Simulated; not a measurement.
# FeO2 (R-3m): notebook

One crystal, FeO2, is run at these levels: LDA; tasks: single point, equation of state.

Program: an electronic-structure code. These are calculated values, not measurements. Logs are shortened: lines on timing, memory, paths and dates and some standing lists are left out, and cuts for length are marked.

## 1. The crystal as given

Symmetry: R-3m, No. 166, trigonal system. Conventional cell: a = 2.992 Å, b = 2.992 Å, c = 14.763 Å, α = 90.00°, β = 90.00°, γ = 120.00°. Around Fe (site symmetry -3m) lie 6 O at 1.98 Å. O (site symmetry 3m) has 3 Fe at 1.98 Å as nearest neighbours.

The cell comes from a database or a generator and needn't be the stable form of this composition.

## 2. Single point, LDA, collinear spin, ferromagnetic start, 11.95 Å³/atom (volume scaled by 0.94)

File input.yaml:

```yaml
crystal:
  lattice:
    - [1.4653177155, 0.8460015775, 4.820678922]
    - [-1.4653177155, 0.8460015775, 4.820678922]
    - [0.0, -1.6920031551, 4.820678922]
  atoms:
    - { symbol: Fe, position: [0.5, 0.5, 0.5], spin: 3.0 }
    - { symbol: O, position: [0.232084, 0.232084, 0.232084] }
    - { symbol: O, position: [0.767916, 0.767916, 0.767916] }
hamiltonian:
  xc: lda
  pseudopotentials: { kind: paw }
magnetization:
  spin_polarized: true
kpoints:
  mp_grid: { grid: [10, 10, 10] }
scf:
  occupations: { method: fermi_dirac, width: 0.05 }
output:
  forces: true
  stress: true
  eigenvalues: true
  write_density: true
  write_potential: true
  elf: true
  volumetric_format: npy
```

Potentials or basis: built-in PAW.

Run with:

```
> dft run input.yaml --threads 2 --pin off --max-ram 5632MiB --backend cpu --events-out ev --progress --plain --runs-dir out
```

Standard output:

```text
Warning: RAYON_NUM_THREADS=2 ignored (pool sized by the plan → 2); use --threads N
basis.fft_grid_basis auto: the FFT boxes are laid along the combinations [[1, -1, 0], [0, 1, 0], [0, -1, 1]] of the cell's own vectors, 2.931, 5.109 and 2.931 Å long. The dense box has 20×36×20 points. Along the cell's own vectors, as sized, it would have 36×36×36, 3.24 times as many. Of the 12 symmetry operations that the crystal satisfies within crystal.symmetry.tolerance (time reversal apart; of a slab, those that keep its plane) the dense box along the cell's own vectors carries 12, and the one as laid loses 8 of those. basis.fft_grid_basis: typed keeps the cell's own vectors: state it where this run's energies or levels are differenced outside the engine with another run's, or held beside a run that keeps those vectors. Those combinations have planes normal to reciprocal vector 3, as the cell's own vectors have. Each planar average written beside output.write_density, output.write_potential has a row for each plane of the box: 20. The volumetric files lie along those combinations, not along the cell's own vectors: a cube or XSF file states them, and fields.json those of NumPy files.
Engine: dft, x86_64-unknown-linux-gnu
Pseudopotentials: kind: paw
Pseudopotential: Fe, paw, valence charge 16, recommended cutoff 420 eV (normal), Fe.paw
Pseudopotential: O, paw, valence charge 6, recommended cutoff 420 eV (normal), O.paw
Functional definition: SPW92
  exchange = slater_x
  correlation = pw_c
Crystal: 3 atoms, lattice volume = 35.856 Å³
Basis set: ecut = 420 eV, 683 PW (Γ), FFT grids on a1−a2, a2, −a2+a3
Bands: 20, of which v1, the nominal top of the filled ones, is band 14 counted from 1 (13 counted from 0)
Symmetry: 12 space group operations
Space group: R-3m (ITA 166), of the structure as read, at distance tolerance 3.3e-5 Å
Magnetic group: BNS 166.97 (UNI 1327), of the structure as read, at distance tolerance 3.3e-5 Å
k-points: 116 of 1000
Non-local potential: Fe, projectors of the file, l = 0: 3, l = 1: 2, l = 2: 3, l = 3: 1
Non-local potential: O, projectors of the file, l = 0: 2, l = 1: 2, l = 2: 1
PAW form: soft (Blöchl's): semilocal exchange-correlation on the pseudo side does not see the compensation charge
PAW frozen core: Fe, regenerated for the run's functional, and the local potential with it (the file was generated under x = pbe(κ = 0.804, μ = 0.2195149727645171), c = pbe(β = 0.06672455060314922))
PAW frozen core: O, regenerated for the run's functional, and the local potential with it (the file was generated under x = pbe(κ = 0.804, μ = 0.2195149727645171), c = pbe(β = 0.06672455060314922))
PAW one-centre angular grid: Fe, 590 points (default); XC on 64 Gauss nodes
PAW one-centre angular grid: O, 110 points (default); XC on 64 Gauss nodes
Initial density: superposition of atomic densities (chi_scale 0.1, normalization cell, long waves kept (reshape's long-wave potential 0.16 eV rms))
Starting moments: Σ|m| = 3 μB on 1 of 3 sites
Initial wavefunctions: pseudopotential atomic-orbital guess
Functional: x = slater, c = lda
SCF iter   1: F=—  HF=-5528.404912 eV  |F-HF|=—  |Δ(HF+E_count)|=         —  Δρ=1.06e-1 (↑4.77e-2 ↓1.06e-1)  dr2=5.55e0  dr2_m=1.00e0  M=2.000 μB ∫|m|=2.025 μB  β_m=0.30  ethr=3.10e-3  ⟨swp⟩=5.7  Hψ=20248  notcnv=0
Mixer restart at iter 1: flushing history
preconditioner: auto → none  [metal: Δε(μ)=0.011 eV  Ē_g=12.697 eV  σ=0.050 eV  W_gap=0.05  n_scr=10 (ndim 8)  ℏωp=27.7 eV  f_vac=0.168  D(μ)=3.69/eV (n_scr^D=48)  sad-step TF]
SCF iter   2: F=—  HF=-5528.726520 eV  |F-HF|=—  |Δ(HF+E_count)|=   3.22e-1  Δρ=5.13e-2 (↑4.47e-2 ↓5.13e-2)  dr2=1.08e0  dr2_m=5.30e-1  M=2.000 μB ∫|m|=2.029 μB  β_m=0.42  ethr=3.10e-3  ⟨swp⟩=3.6  Hψ=10993  notcnv=0  defer=146
SCF iter   3: F=—  HF=-5528.533288 eV  |F-HF|=—  |Δ(HF+E_count)|=   1.93e-1  Δρ=2.87e-2 (↑1.77e-2 ↓2.87e-2)  dr2=3.47e-1  dr2_m=1.12e-1  M=2.000 μB ∫|m|=2.020 μB  β_m=0.49  ethr=3.10e-3  ⟨swp⟩=2.4  Hψ=7875  notcnv=0  defer=132
SCF iter   4: F=—  HF=-5528.508637 eV  |F-HF|=—  |Δ(HF+E_count)|=   2.47e-2  Δρ=6.77e-3 (↑6.77e-3 ↓4.75e-3)  dr2=2.47e-2  dr2_m=1.94e-3  M=2.000 μB ∫|m|=2.022 μB  β_m=0.62  ethr=1.24e-3  ⟨swp⟩=2.6  Hψ=7568  notcnv=0  defer=132
SCF iter   5: F=—  HF=-5528.526556 eV  |F-HF|=—  |Δ(HF+E_count)|=   1.79e-2  Δρ=3.18e-3 (↑3.18e-3 ↓2.97e-3)  dr2=9.95e-3  dr2_m=1.94e-4  M=2.000 μB ∫|m|=2.023 μB  β_m=0.79  ethr=8.82e-5  ⟨swp⟩=2.7  Hψ=9733  notcnv=0  defer=132
SCF iter   6: F=—  HF=-5528.527450 eV  |F-HF|=—  |Δ(HF+E_count)|=   8.94e-4  Δρ=1.43e-3 (↑1.43e-3 ↓1.31e-3)  dr2=1.98e-3  dr2_m=1.24e-5  M=2.000 μB ∫|m|=2.023 μB  β_m=0.65  ethr=3.55e-5  ⟨swp⟩=2.4  Hψ=8281  notcnv=0  defer=132
SCF iter   7: F=—  HF=-5528.527130 eV  |F-HF|=—  |Δ(HF+E_count)|=   3.20e-4  Δρ=3.91e-4 (↑3.59e-4 ↓3.91e-4)  dr2=1.58e-4  dr2_m=1.92e-6  M=2.000 μB ∫|m|=2.023 μB  β_m=0.78  ethr=7.05e-6  ⟨swp⟩=2.8  Hψ=7486  notcnv=0  defer=132
SCF iter   8: F=—  HF=-5528.527122 eV  |F-HF|=—  |Δ(HF+E_count)|=   7.47e-6  Δρ=4.27e-5 (↑4.19e-5 ↓4.27e-5)  dr2=1.27e-6  dr2_m=1.23e-7  M=2.000 μB ∫|m|=2.023 μB  β_m=0.79  ethr=5.66e-7  ⟨swp⟩=2.6  Hψ=6931  notcnv=0  defer=132
SCF iter   9: F=—  HF=-5528.527122 eV  |F-HF|=—  |Δ(HF+E_count)|=   2.31e-7  Δρ=3.07e-5 (↑1.56e-5 ↓3.07e-5)  dr2=7.56e-7  dr2_m=2.40e-8  M=2.000 μB ∫|m|=2.023 μB  β_m=0.71  ethr=4.53e-9  ⟨swp⟩=2.0  Hψ=7643  notcnv=0  defer=132
SCF iter  10: F=—  HF=-5528.527122 eV  |F-HF|=—  |Δ(HF+E_count)|=   3.17e-8  Δρ=4.57e-6 (↑4.57e-6 ↓3.23e-6)  dr2=1.61e-9  dr2_m=4.52e-9  M=2.000 μB ∫|m|=2.023 μB  β_m=0.82  ethr=2.70e-9  ⟨swp⟩=2.3  Hψ=5830  notcnv=0  defer=132
SCF iter  11: F=-5528.527122 eV  HF=-5528.527122 eV  |F-HF|=2.38e-8  |Δ(HF+E_count)|=   5.02e-9  Δρ=5.89e-6 (↑3.26e-6 ↓5.89e-6)  dr2=2.50e-8  dr2_m=7.07e-10  M=2.000 μB ∫|m|=2.023 μB  ethr=5.76e-12  ⟨swp⟩=8.6  Hψ=27830  notcnv=0
SCF 1 converged in 11 iterations: F = -5528.527122 eV  dr2 = 2.50e-8
SCF converged after 11 iterations
Magnetization: 2.0000 μB (15.0000 up, 13.0000 down)
Absolute magnetization: 2.0233 μB (∫|ρ↑−ρ↓|, with the PAW one-centre terms)
Spin contamination: 0.0266 ħ² per cell (⟨S²⟩ above its minimum at these occupations)
Per-site moments (μB) at R_I (Å): [(1.69153686177599, 0.7996458112989804), (0.057831500887945406, 0.7996458112989804), (0.05783150088794549, 0.7996458112989805)]
Free energy (F): -5528.527122 eV
Harris-Foulkes:  -5528.527122 eV  (|F-HF|=2.38e-8)
Internal energy: -5528.491981 eV  (E = F + TS)
E sigma→0 (E₀):  -5528.509552 eV
Entropy (-TS):   -0.035141 eV (-11.714 meV/atom)
Fermi energy:    6.191257 eV
--- Per-component energies (eV) ---
  E_band       = -449.027722
  E_kinetic    = 685.771850
  E_local      = -4446.302254  (includes V_loc(G=0)·N_el)
  E_nonlocal   = 318.665634
  E_hartree    = 1843.480172
  E_xc         = -258.308751
  E_vxc        = -333.027176  (∫ρ·V_xc dr)
  E_paw        = -1593.063725  (= ΣΔE_a)
  E_vpaw       = -361.094558  (= ΣTr[D̂ρ^β])
  E_aug_tail   = 0.006075  (compensation charges beyond the density's cutoff)
  E_ewald      = -2079.336360
  E_core_change = 0.595379  (= ΣΔE_core)
  E_smearing   = -0.035141  (= −TS)
  E_closure    = -0.000000  (closes the sum)
  Σ components = -5528.527122   (vs F -5528.527122, Δ=0.00e0)
--- Forces (eV/Å), atoms counted from 1 ---
  atom   1  Fe     0.00000000     0.00000000    -0.00000000
  atom   2  O      0.00000000     0.00000000    -1.46533016
  atom   3  O      0.00000000    -0.00000000     1.46533016
  max |Σ_I F_I| component: 2.22e-16 eV/Å
--- Stress (GPa, compression-positive) ---
      -28.884486       0.000000      -0.000000
        0.000000     -28.884486      -0.000000
        0.000000      -0.000000     -13.986843
  P = ⅓ Tr σ = -23.9186 GPa (-239.186 kbar)
--- Band table (eV; the first three rows and the last of 232) ---
  k-point 0 ↑: bands = ["-82.1335", "-48.5994", "-48.5994", "-48.2996", "-13.1427", "-10.9516", "0.2250", "0.2822", "0.2822", "3.7452", "3.7452", "4.4347", "4.4347", "4.6738", "5.5748", "8.0750", "8.0750", "12.2586", "15.7069", "19.1293"]
  k-point 1 ↑: bands = ["-82.1328", "-48.6067", "-48.6011", "-48.2985", "-13.0274", "-10.9781", "0.2511", "0.3699", "0.3714", "3.2549", "3.4199", "4.3943", "4.6895", "4.8422", "5.5973", "7.7882", "8.0044", "12.6939", "16.1291", "19.1879"]
  k-point 2 ↑: bands = ["-82.1310", "-48.6259", "-48.6056", "-48.2955", "-12.7090", "-11.0522", "0.2100", "0.6026", "0.7613", "2.2657", "2.9718", "4.3255", "4.9002", "5.0448", "5.5306", "7.2059", "7.8800", "13.7871", "17.1103", "19.3558"]
  k-point 115 ↓: bands = ["-80.0839", "-46.6095", "-46.6095", "-46.3166", "-12.9288", "-10.9546", "0.9708", "0.9708", "1.3918", "3.8274", "4.5040", "4.5040", "5.6259", "5.6259", "7.2194", "9.0530", "9.0530", "14.4348", "14.6951", "18.7752"]
```

Wall time 10 s (2 threads of Intel Xeon at 2.70GHz, shared host); peak memory 0.44 GiB.

Results:

```yaml
Free_energy: -5528.5271 eV
Pressure: -23.9 GPa
Largest_force: 1.465 eV/Å
Band_gap_on_the_k_mesh: none (metal or under the smearing width)
Net_moment: 2.00 μB per cell
Absolute_moment: 2.02 μB per cell
Site_moments: Fe +1.69; O +0.06 μB
```

Caveat: the pressure holds a Pulay correction of +1.0 GPa for the finite cutoff; a cell with one magnetic atom can't hold antiferromagnetic order, which such compounds often take; semilocal functionals often make such compounds metallic where correlation or magnetic order opens a gap, which also shifts bond lengths; the PAW data sets come from PBE, with cores solved anew for the run's functional, which leaves a small shift of forces and pressure; forces of over 1 eV/Å show positions far from the minimum, so gaps and moduli don't describe the material at rest.

## 3. Single point, LDA, collinear spin, ferromagnetic start, 12.21 Å³/atom (volume scaled by 0.96)

input.yaml, as its differences from that of step 2:

```diff
@@ -2,5 +2,5 @@
   lattice:
-    - [1.4653177155, 0.8460015775, 4.820678922]
-    - [-1.4653177155, 0.8460015775, 4.820678922]
-    - [0.0, -1.6920031551, 4.820678922]
+    - [1.4756371943, 0.8519595314, 4.8546284836]
+    - [-1.4756371943, 0.8519595314, 4.8546284836]
+    - [0.0, -1.7039190628, 4.8546284836]
   atoms:
```

Potentials or basis: built-in PAW.

Run with:

```
> dft run input.yaml --threads 2 --pin off --max-ram 5632MiB --backend cpu --events-out ev --progress --plain --runs-dir out
```

Run time: 13 s. Hardware: 2 threads of Intel Xeon at 2.70GHz, shared host; peak memory 0.45 GiB.

The run converged. Its results:

- Free energy: -5528.4080 eV
- Pressure: -26.1 GPa
- Largest force: 1.668 eV/Å
- Band gap on the k mesh: none (metal or under the smearing width)
- Net moment: 2.00 μB per cell
- Absolute moment: 2.03 μB per cell
- Site moments: Fe +1.71; O +0.05 μB

Caveat: the pressure holds a Pulay correction of +1.0 GPa for the finite cutoff; a cell with one magnetic atom can't hold antiferromagnetic order, which such compounds often take; semilocal functionals often make such compounds metallic where correlation or magnetic order opens a gap, which also shifts bond lengths; the PAW data sets come from PBE, with cores solved anew for the run's functional, which leaves a small shift of forces and pressure; forces of over 1 eV/Å show positions far from the minimum, so gaps and moduli don't describe the material at rest.

## 4. Single point, LDA, collinear spin, ferromagnetic start, 12.46 Å³/atom (volume scaled by 0.98)

input.yaml, as its differences from that of step 3:

```diff
@@ -2,5 +2,5 @@
   lattice:
-    - [1.4756371943, 0.8519595314, 4.8546284836]
-    - [-1.4756371943, 0.8519595314, 4.8546284836]
-    - [0.0, -1.7039190628, 4.8546284836]
+    - [1.4858143242, 0.8578353, 4.8881097381]
+    - [-1.4858143242, 0.8578353, 4.8881097381]
+    - [0.0, -1.7156706001, 4.8881097381]
   atoms:
```

Run with:

```
> dft run input.yaml --threads 2 --pin off --max-ram 5632MiB --backend cpu --events-out ev --progress --plain --runs-dir out
```

Wall time 14 s (2 threads of Intel Xeon at 2.70GHz, shared host); peak memory 0.45 GiB.

Results (log left out):

* Free energy: -5528.2793 eV
* Pressure: -27.9 GPa
* Largest force: 1.851 eV/Å
* Band gap on the k mesh: none (metal or under the smearing width)
* Net moment: 2.00 μB per cell
* Absolute moment: 2.03 μB per cell
* Site moments: Fe +1.73; O +0.04 μB

Caveat: the pressure holds a Pulay correction of +1.0 GPa for the finite cutoff; a cell with one magnetic atom can't hold antiferromagnetic order, which such compounds often take; semilocal functionals often make such compounds metallic where correlation or magnetic order opens a gap, which also shifts bond lengths; the PAW data sets come from PBE, with cores solved anew for the run's functional, which leaves a small shift of forces and pressure; forces of over 1 eV/Å show positions far from the minimum, so gaps and moduli don't describe the material at rest.

## 5. Single point, LDA, collinear spin, ferromagnetic start, 12.71 Å³/atom

input.yaml, as its differences from that of step 4:

```diff
@@ -2,5 +2,5 @@
   lattice:
-    - [1.4858143242, 0.8578353, 4.8881097381]
-    - [-1.4858143242, 0.8578353, 4.8881097381]
-    - [0.0, -1.7156706001, 4.8881097381]
+    - [1.4958539147, 0.8636316603, 4.9211385085]
+    - [-1.4958539147, 0.8636316603, 4.9211385085]
+    - [0.0, -1.7272633207, 4.9211385085]
   atoms:
```

Run with:

```
> dft run input.yaml --threads 2 --pin off --max-ram 5632MiB --backend cpu --events-out ev --progress --plain --runs-dir out
```

Run time: 14 s. Hardware: 2 threads of Intel Xeon at 2.70GHz, shared host; peak memory 0.45 GiB.

The run converged. Its results:

| Quantity | Value |
| --- | --- |
| Free energy | -5528.1423 eV |
| Pressure | -29.5 GPa |
| Largest force | 2.018 eV/Å |
| Band gap on the k mesh | none (metal or under the smearing width) |
| Net moment | 2.00 μB per cell |
| Absolute moment | 2.05 μB per cell |
| Site moments | Fe +1.75; O +0.03 μB |

Caveat: the pressure holds a Pulay correction of +0.9 GPa for the finite cutoff; a cell with one magnetic atom can't hold antiferromagnetic order, which such compounds often take; semilocal functionals often make such compounds metallic where correlation or magnetic order opens a gap, which also shifts bond lengths; the PAW data sets come from PBE, with cores solved anew for the run's functional, which leaves a small shift of forces and pressure; forces of over 1 eV/Å show positions far from the minimum, so gaps and moduli don't describe the material at rest.

## 6. Single point, LDA, collinear spin, ferromagnetic start, 12.97 Å³/atom (volume scaled by 1.02)

input.yaml, as its differences from that of step 5:

```diff
@@ -2,5 +2,5 @@
   lattice:
-    - [1.4958539147, 0.8636316603, 4.9211385085]
-    - [-1.4958539147, 0.8636316603, 4.9211385085]
-    - [0.0, -1.7272633207, 4.9211385085]
+    - [1.5057605207, 0.869351242, 4.9537297795]
+    - [-1.5057605207, 0.869351242, 4.9537297795]
+    - [0.0, -1.738702484, 4.9537297795]
   atoms:
```

Potentials or basis: built-in PAW.

Run with:

```
> dft run input.yaml --threads 2 --pin off --max-ram 5632MiB --backend cpu --events-out ev --progress --plain --runs-dir out
```

Run time: 14 s. Hardware: 2 threads of Intel Xeon at 2.70GHz, shared host; peak memory 0.46 GiB.

Results (log left out):

```yaml
Free_energy: -5527.9985 eV
Pressure: -30.9 GPa
Largest_force: 2.168 eV/Å
Band_gap_on_the_k_mesh: none (metal or under the smearing width)
Net_moment: 2.00 μB per cell
Absolute_moment: 2.06 μB per cell
Site_moments: Fe +1.78; O +0.02 μB
```

Caveat: the pressure holds a Pulay correction of +0.9 GPa for the finite cutoff; a cell with one magnetic atom can't hold antiferromagnetic order, which such compounds often take; semilocal functionals often make such compounds metallic where correlation or magnetic order opens a gap, which also shifts bond lengths; the PAW data sets come from PBE, with cores solved anew for the run's functional, which leaves a small shift of forces and pressure; forces of over 1 eV/Å show positions far from the minimum, so gaps and moduli don't describe the material at rest.

## 7. Single point, LDA, collinear spin, ferromagnetic start, 13.22 Å³/atom (volume scaled by 1.04)

input.yaml, as its differences from that of step 6:

```diff
@@ -2,5 +2,5 @@
   lattice:
-    - [1.5057605207, 0.869351242, 4.9537297795]
-    - [-1.5057605207, 0.869351242, 4.9537297795]
-    - [0.0, -1.738702484, 4.9537297795]
+    - [1.5155384604, 0.8749965381, 4.9858977574]
+    - [-1.5155384604, 0.8749965381, 4.9858977574]
+    - [0.0, -1.7499930762, 4.9858977574]
   atoms:
```

Run with:

```
> dft run input.yaml --threads 2 --pin off --max-ram 5632MiB --backend cpu --events-out ev --progress --plain --runs-dir out
```

Wall time 13 s (2 threads of Intel Xeon at 2.70GHz, shared host); peak memory 0.46 GiB.

It converged, with:

| Quantity | Value |
| --- | --- |
| Free energy | -5527.8485 eV |
| Pressure | -32.0 GPa |
| Largest force | 2.304 eV/Å |
| Band gap on the k mesh | none (metal or under the smearing width) |
| Net moment | 2.00 μB per cell |
| Absolute moment | 2.08 μB per cell |
| Site moments | Fe +1.80; O +0.01 μB |

Caveat: the pressure holds a Pulay correction of +0.9 GPa for the finite cutoff; a cell with one magnetic atom can't hold antiferromagnetic order, which such compounds often take; semilocal functionals often make such compounds metallic where correlation or magnetic order opens a gap, which also shifts bond lengths; the PAW data sets come from PBE, with cores solved anew for the run's functional, which leaves a small shift of forces and pressure; forces of over 1 eV/Å show positions far from the minimum, so gaps and moduli don't describe the material at rest.

## 8. Single point, LDA, collinear spin, ferromagnetic start, 13.48 Å³/atom (volume scaled by 1.06)

input.yaml, as its differences from that of step 7:

```diff
@@ -2,5 +2,5 @@
   lattice:
-    - [1.5155384604, 0.8749965381, 4.9858977574]
-    - [-1.5155384604, 0.8749965381, 4.9858977574]
-    - [0.0, -1.7499930762, 4.9858977574]
+    - [1.5251918319, 0.8805699147, 5.0176559242]
+    - [-1.5251918319, 0.8805699147, 5.0176559242]
+    - [0.0, -1.7611398295, 5.0176559242]
   atoms:
@@ -22,5 +22 @@
   eigenvalues: true
-  write_density: true
-  write_potential: true
-  elf: true
-  volumetric_format: npy
```

Run with:

```
> dft run input.yaml --threads 2 --pin off --max-ram 5632MiB --backend cpu --events-out ev --progress --plain --runs-dir out
```

It took 10 s on 2 threads of Intel Xeon at 2.70GHz, shared host; peak memory 0.45 GiB.

The run converged. Its results:

| Property | Result |
| --- | --- |
| Free energy | -5527.6936 eV |
| Pressure | -33.0 GPa |
| Largest force | 2.427 eV/Å |
| Band gap on the k mesh | none (metal or under the smearing width) |
| Net moment | 2.00 μB per cell |
| Absolute moment | 2.10 μB per cell |
| Site moments | Fe +1.82; O +0.00 μB |

Caveat: the pressure holds a Pulay correction of +0.9 GPa for the finite cutoff; a cell with one magnetic atom can't hold antiferromagnetic order, which such compounds often take; semilocal functionals often make such compounds metallic where correlation or magnetic order opens a gap, which also shifts bond lengths; the PAW data sets come from PBE, with cores solved anew for the run's functional, which leaves a small shift of forces and pressure; forces of over 1 eV/Å show positions far from the minimum, so gaps and moduli don't describe the material at rest.

## 9. Equation of state, LDA, collinear spin, ferromagnetic start

Potentials or basis: built-in PAW.

No new run: the results of the series are fitted here.

What came out:

```yaml
Equilibrium_volume: outside the volumes run
```

Energy against volume, from the lowest point:
| volume (Å³/atom) | energy (meV/atom) |
| --- | --- |
| 11.952 | 0.00 |
| 12.206 | 39.71 |
| 12.461 | 82.59 |
| 12.715 | 128.28 |
| 12.969 | 176.22 |
| 13.224 | 226.20 |
| 13.478 | 277.84 |
